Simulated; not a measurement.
# AgI: equation of state, part 2 of 2

Aim: scale the cell of AgI up and down at fixed shape and fractional positions, and get the equilibrium volume and bulk modulus with LAPW, PAW and all-electron datasets made for the crystal.

DFT PBE; a database cell (COD). «Crystal datasets» are all-electron PAW datasets made for this crystal.

### 7 Volume × 1.025, LAPW

input.yaml

```yaml
crystal:
  lattice:
    - [0.0, 3.0585713849, 3.0585713849]
    - [3.0585713849, 0.0, 3.0585713849]
    - [3.0585713849, 3.0585713849, 0.0]
  atoms:
    - { symbol: Ag, position: [0.0, 0.0, 0.0] }
    - { symbol: I, position: [0.5, 0.5, 0.5] }
kpoints:
  mp_grid: { grid: [8, 8, 8] }
scf:
  occupations: { method: fermi_dirac, width: 0.01 }
hamiltonian:
  xc: pbe
  pseudopotentials: { kind: all_electron, lapw: { basis_error: 0.00025 } }
output:
  forces: true
  stress: true
  eigenvalues: true
```

The program printed, cut to the lines that bear on the results:

```text
LAPW: plane waves up to 7.836 Å⁻¹, error target 2.5e-4 eV per atom; small_component_spin mean_spin; Ag in spheres of 1.554 Å, 19 of its electrons in bands, Dirac shells []; I in spheres of 1.504 Å, 25 of its electrons in bands, Dirac shells []
[...]
Pseudopotentials: kind: all_electron
Pseudopotential: Ag, LAPW, valence charge 19, Koelling and Harmon's equation, gaussian nucleus
Pseudopotential: I, LAPW, valence charge 25, Koelling and Harmon's equation, gaussian nucleus
Functional definition: PBE
[...]
Crystal: 2 atoms, lattice volume = 57.225 Å³
Basis set: ecut = 233.9648598420249 eV, 459 PW (Γ), exchange–correlation at level 2
Bands: 27, of which v1, the nominal top of the filled ones, is band 22 counted from 1 (21 counted from 0)
Symmetry: 48 space group operations
Space group: Fm-3m (ITA 225), of the structure as read, at distance tolerance 3.9e-5 Å
k-points: 29 of 512
[...]
SCF iter   1: F=—  HF=-338298.632645 eV  |F-HF|=—  |Δ(HF+E_count)|=         —  Δρ=1.05e-2  dr2=1.34e-1  ethr=3.03e-4  ⟨swp⟩=3.0  Hψ=5166  notcnv=0
[...]
the basis was enlarged: its passes take 49.0 KiB over the memory plan, 1 of 1 planned eigensolver slots
[...]
SCF iter   7: F=-338298.540659 eV  HF=-338298.540659 eV  |F-HF|=4.02e-9  |Δ(HF+E_count)|=   4.48e-7  Δρ=1.88e-6  dr2=2.05e-9  ethr=8.19e-10  ⟨swp⟩=3.0  Hψ=2373  notcnv=0
[...]
SCF converged after 7 iterations
Free energy (F): -338298.540659 eV
[...]
E sigma→0 (E₀):  -338298.540659 eV
Fermi energy:    11.146167 eV
[...]
--- Forces (eV/Å), atoms counted from 1 ---
  atom   1  Ag     0.00000000     0.00000000    -0.00000000
  atom   2  I      0.00000000    -0.00000000    -0.00000000
[...]
--- Stress (GPa, compression-positive) ---
        0.741532       0.000000       0.000000
        0.000000       0.741532      -0.000000
        0.000000      -0.000000       0.741532
  P = ⅓ Tr σ = 0.7415 GPa (7.415 kbar)
--- Band table (eV; the first three rows and the last of 29) ---
[... band rows left out ...]
[...]
```

It took 10 s on 1 thread, shared host.

Read from it: pressure 0.74 GPa; gap on the k mesh 0.67 eV.

### 8 Volume × 1.025, PAW

input.yaml, as its differences from that of step 7:

```diff
@@ -14,3 +14,3 @@
   xc: pbe
-  pseudopotentials: { kind: all_electron, lapw: { basis_error: 0.00025 } }
+  pseudopotentials: { kind: paw }
 output:
@@ -19 +19,2 @@
   eigenvalues: true
+  efg: { contact_densities: true }
```

The program printed, cut to the lines that bear on the results:

```text
Ag, I: output.efg is read without spin–orbit coupling, which moves field gradients at and beside such atoms by some per cent and up to a factor of two; PAW files take it under magnetization.noncollinear and magnetization.spin_orbit
[...]
Pseudopotentials: kind: paw
Pseudopotential: Ag, paw, valence charge 19, recommended cutoff 420 eV (normal)
Pseudopotential: I, paw, valence charge 17, recommended cutoff 420 eV (normal)
Functional definition: PBE
[...]
Crystal: 2 atoms, lattice volume = 57.225 Å³
Basis set: ecut = 420 eV, 1139 PW (Γ), exchange–correlation on 60×60×60 points (8 copies of the dense FFT grid, shifted against one another)
Bands: 22, of which v1, the nominal top of the filled ones, is band 18 counted from 1 (17 counted from 0)
Symmetry: 48 space group operations
Space group: Fm-3m (ITA 225), of the structure as read, at distance tolerance 3.9e-5 Å
k-points: 29 of 512
[...]
SCF converged after 6 iterations
Free energy (F): -15103.816436 eV
[...]
E sigma→0 (E₀):  -15103.816436 eV
Fermi energy:    9.585327 eV
[...]
--- Forces (eV/Å), atoms counted from 1 ---
  atom   1  Ag    -0.00000000     0.00000000    -0.00000000
  atom   2  I      0.00000000    -0.00000000    -0.00000000
[...]
--- Stress (GPa, compression-positive) ---
        0.735697      -0.000000      -0.000000
        0.000000       0.735697      -0.000000
       -0.000000      -0.000000       0.735697
  P = ⅓ Tr σ = 0.7357 GPa (7.357 kbar)
--- PAW observables at the nuclei: V_zz in 10²¹ V/m², potentials from the cell's mean, atoms counted from 1 ---
  atom   1  Ag V_zz =    +0.000000   η = 0.0000   by run symmetry: forbidden
            electrostatic potential = -7476.516817 V   contact ρ = 948362.059949 e/Å³
  atom   2  I  V_zz =    +0.000000   η = 0.0000   by run symmetry: forbidden
            electrostatic potential = -8890.265391 V   contact ρ = 1603938.451223 e/Å³
--- Band table (eV; the first three rows and the last of 29) ---
[... band rows left out ...]
[...]
```

Wall time 3.8 s (1 thread, shared host).

Result: pressure 0.74 GPa; gap on the k mesh 0.67 eV.

### 9 Volume × 1.05, LAPW

input.yaml

```yaml
crystal:
  lattice:
    - [0.0, 3.0832383484, 3.0832383484]
    - [3.0832383484, 0.0, 3.0832383484]
    - [3.0832383484, 3.0832383484, 0.0]
  atoms:
    - { symbol: Ag, position: [0.0, 0.0, 0.0] }
    - { symbol: I, position: [0.5, 0.5, 0.5] }
kpoints:
  mp_grid: { grid: [8, 8, 8] }
scf:
  occupations: { method: fermi_dirac, width: 0.01 }
hamiltonian:
  xc: pbe
  pseudopotentials: { kind: all_electron, lapw: { basis_error: 0.00025 } }
output:
  forces: true
  stress: true
  eigenvalues: true
```

The program printed, cut to the lines that bear on the results:

```text
LAPW: plane waves up to 7.757 Å⁻¹, error target 2.5e-4 eV per atom; small_component_spin mean_spin; Ag in spheres of 1.568 Å, 19 of its electrons in bands, Dirac shells []; I in spheres of 1.515 Å, 25 of its electrons in bands, Dirac shells []
[...]
Pseudopotentials: kind: all_electron
Pseudopotential: Ag, LAPW, valence charge 19, Koelling and Harmon's equation, gaussian nucleus
Pseudopotential: I, LAPW, valence charge 25, Koelling and Harmon's equation, gaussian nucleus
Functional definition: PBE
[...]
Crystal: 2 atoms, lattice volume = 58.621 Å³
Basis set: ecut = 229.25196148200482 eV, 459 PW (Γ), exchange–correlation at level 2
Bands: 27, of which v1, the nominal top of the filled ones, is band 22 counted from 1 (21 counted from 0)
Symmetry: 48 space group operations
Space group: Fm-3m (ITA 225), of the structure as read, at distance tolerance 3.9e-5 Å
k-points: 29 of 512
[...]
SCF iter   1: F=—  HF=-338298.634632 eV  |F-HF|=—  |Δ(HF+E_count)|=         —  Δρ=1.04e-2  dr2=1.38e-1  ethr=3.11e-4  ⟨swp⟩=2.9  Hψ=5150  notcnv=0
[...]
the basis was enlarged: its passes take 49.0 KiB over the memory plan, 1 of 1 planned eigensolver slots
[...]
SCF iter   7: F=-338298.543216 eV  HF=-338298.543216 eV  |F-HF|=5.88e-9  |Δ(HF+E_count)|=   5.07e-7  Δρ=1.88e-6  dr2=2.25e-9  ethr=8.76e-10  ⟨swp⟩=3.0  Hψ=2376  notcnv=0
[...]
SCF converged after 7 iterations
Free energy (F): -338298.543216 eV
[...]
E sigma→0 (E₀):  -338298.543216 eV
Fermi energy:    10.724716 eV
[...]
--- Forces (eV/Å), atoms counted from 1 ---
  atom   1  Ag     0.00000000    -0.00000000    -0.00000000
  atom   2  I      0.00000000    -0.00000000    -0.00000000
[...]
--- Stress (GPa, compression-positive) ---
       -0.130888       0.000000       0.000000
        0.000000      -0.130888      -0.000000
        0.000000      -0.000000      -0.130888
  P = ⅓ Tr σ = -0.1309 GPa (-1.309 kbar)
--- Band table (eV; the first three rows and the last of 29) ---
[... band rows left out ...]
[...]
```

It took 10 s on 1 thread, shared host.

This run gives: pressure -0.13 GPa; gap on the k mesh 0.73 eV.

### 10 Volume × 1.05, PAW

input.yaml, as its differences from that of step 9:

```diff
@@ -14,3 +14,3 @@
   xc: pbe
-  pseudopotentials: { kind: all_electron, lapw: { basis_error: 0.00025 } }
+  pseudopotentials: { kind: paw }
 output:
@@ -19 +19,2 @@
   eigenvalues: true
+  efg: { contact_densities: true }
```

The program printed, cut to the lines that bear on the results:

```text
Ag, I: output.efg is read without spin–orbit coupling, which moves field gradients at and beside such atoms by some per cent and up to a factor of two; PAW files take it under magnetization.noncollinear and magnetization.spin_orbit
[...]
Pseudopotentials: kind: paw
Pseudopotential: Ag, paw, valence charge 19, recommended cutoff 420 eV (normal)
Pseudopotential: I, paw, valence charge 17, recommended cutoff 420 eV (normal)
Functional definition: PBE
[...]
Crystal: 2 atoms, lattice volume = 58.621 Å³
Basis set: ecut = 420 eV, 1139 PW (Γ), exchange–correlation on 60×60×60 points (8 copies of the dense FFT grid, shifted against one another)
Bands: 22, of which v1, the nominal top of the filled ones, is band 18 counted from 1 (17 counted from 0)
Symmetry: 48 space group operations
Space group: Fm-3m (ITA 225), of the structure as read, at distance tolerance 3.9e-5 Å
k-points: 29 of 512
[...]
SCF converged after 6 iterations
Free energy (F): -15103.818957 eV
[...]
E sigma→0 (E₀):  -15103.818957 eV
Fermi energy:    9.200987 eV
[...]
--- Forces (eV/Å), atoms counted from 1 ---
  atom   1  Ag    -0.00000000     0.00000000    -0.00000000
  atom   2  I      0.00000000    -0.00000000     0.00000000
[...]
--- Stress (GPa, compression-positive) ---
       -0.136894       0.000000       0.000000
        0.000000      -0.136894       0.000000
        0.000000       0.000000      -0.136894
  P = ⅓ Tr σ = -0.1369 GPa (-1.369 kbar)
--- PAW observables at the nuclei: V_zz in 10²¹ V/m², potentials from the cell's mean, atoms counted from 1 ---
  atom   1  Ag V_zz =    -0.000000   η = 0.0000   by run symmetry: forbidden
            electrostatic potential = -7476.142424 V   contact ρ = 948360.290576 e/Å³
  atom   2  I  V_zz =    +0.000000   η = 0.0000   by run symmetry: forbidden
            electrostatic potential = -8889.888903 V   contact ρ = 1603938.481789 e/Å³
--- Band table (eV; the first three rows and the last of 29) ---
[... band rows left out ...]
[...]
```

Wall time 3.9 s (1 thread, shared host).

Result: pressure -0.14 GPa; gap on the k mesh 0.73 eV.

### 11 Volume × 1.05, crystal datasets

input.yaml, as its differences from that of step 10:

```diff
@@ -14,3 +14,3 @@
   xc: pbe
-  pseudopotentials: { kind: paw }
+  pseudopotentials: { kind: all_electron, datasets: crystal }
 output:
```

The program printed, cut to the lines that bear on the results:

```text
[...]
Ag, I: output.efg is read without spin–orbit coupling, which moves field gradients at and beside such atoms by some per cent and up to a factor of two; PAW files take it under magnetization.noncollinear and magnetization.spin_orbit
[...]
Pseudopotentials: kind: all_electron
Pseudopotential: Ag, paw, valence charge 11, recommended cutoff 240 eV (normal), Koelling and Harmon's equation, gaussian nucleus
Pseudopotential: I, paw, valence charge 17, recommended cutoff 240 eV (normal), Koelling and Harmon's equation, gaussian nucleus
Functional definition: PBE
[...]
Crystal: 2 atoms, lattice volume = 58.621 Å³
Basis set: ecut = 240 eV, 531 PW (Γ), exchange–correlation on 48×48×48 points (8 copies of the dense FFT grid, shifted against one another)
Bands: 13, of which v1, the nominal top of the filled ones, is band 9 counted from 1 (8 counted from 0)
Symmetry: 48 space group operations
[...]
  atom   1  Ag    -0.00000000     0.00000000    -0.00000000
  atom   2  I      0.00000000    -0.00000000    -0.00000000
[...]
--- Stress (GPa, compression-positive) ---
       -0.133180      -0.000000       0.000000
        0.000000      -0.133180      -0.000000
        0.000000      -0.000000      -0.133180
  P = ⅓ Tr σ = -0.1332 GPa (-1.332 kbar)
  It holds what live shells' own plane waves past their cutoff add
--- PAW observables at the nuclei: V_zz in 10²¹ V/m², potentials from the cell's mean, atoms counted from 1 ---
  atom   1  Ag V_zz =    +0.000000   η = 0.0000   by run symmetry: forbidden
            electrostatic potential = -7476.096067 V   contact ρ = 948362.857695 e/Å³
  atom   2  I  V_zz =    -0.000000   η = 0.0000   by run symmetry: forbidden
            electrostatic potential = -8889.870654 V   contact ρ = 1603748.839707 e/Å³
--- Band table (eV; the first three rows and the last of 29) ---
  k-point 0: bands = ["-2.4309", "7.2439", "7.2439", "7.2886", "7.2886", "7.2886", "9.0764", "9.0764", "9.0764", "11.3418", "18.5652"]
[...]
```

It took 4.7 s on 1 thread, shared host.

This run gives: pressure -0.13 GPa; gap on the k mesh 0.73 eV.

### 12 All volumes together

The rows at scale 1 come from earlier runs of the unscaled cell with the same settings.

| method | volume (Å³/atom) | F above the lowest (meV/atom) | pressure (GPa) | gap on the k mesh (eV) |
| --- | --- | --- | --- | --- |
| LAPW | 26.519 | 32.6 | 4.33 | 0.46 |
| LAPW | 27.217 | 16.8 | 2.95 | 0.53 |
| LAPW | 27.915 | 6.7 | 1.76 | 0.60 |
| LAPW | 28.613 | 1.3 | 0.74 | 0.67 |
| LAPW | 29.310 | 0.0 | -0.13 | 0.73 |
| PAW | 26.519 | 32.5 | 4.33 | 0.46 |
| PAW | 27.217 | 16.8 | 2.94 | 0.53 |
| PAW | 27.915 | 6.6 | 1.75 | 0.60 |
| PAW | 28.613 | 1.3 | 0.74 | 0.67 |
| PAW | 29.310 | 0.0 | -0.14 | 0.73 |
| crystal datasets | 26.519 | – | 4.33 | 0.46 |
| crystal datasets | 27.915 | – | 1.76 | 0.60 |
| crystal datasets | 29.310 | – | -0.13 | 0.73 |

### 13 Outcome

The summary covers parts 1 to 2.

| quantity | value |
| --- | --- |
| equilibrium volume (LAPW) | 29.199 Å³/atom |
| bulk modulus (LAPW) | 35 GPa |
| its pressure derivative (LAPW) | 5.5 |
| equilibrium volume (PAW) | 29.194 Å³/atom |
| bulk modulus (PAW) | 35 GPa |
| its pressure derivative (PAW) | 5.4 |

In words: A third-order Birch-Murnaghan fit to the LAPW pressures puts zero pressure at 29.20 Å³/atom, +4.6 % from the given cell, with a bulk modulus of 35 GPa. PAW's volume lies -0.02 % and its modulus +0.1 % from LAPW's. The gap goes from 0.46 eV at the smallest volume to 0.73 eV at the largest. No thermal or zero-point expansion is included. Spin-orbit coupling is left out, though the cell holds I; in elements this heavy it can shift bands and gaps by tenths of an eV.

These are semilocal Kohn-Sham gaps, which aren't the measured quantity. Such gaps usually fall short of the measured ones; spin-orbit coupling, left out here, narrows gaps with I, so the two errors partly cancel.
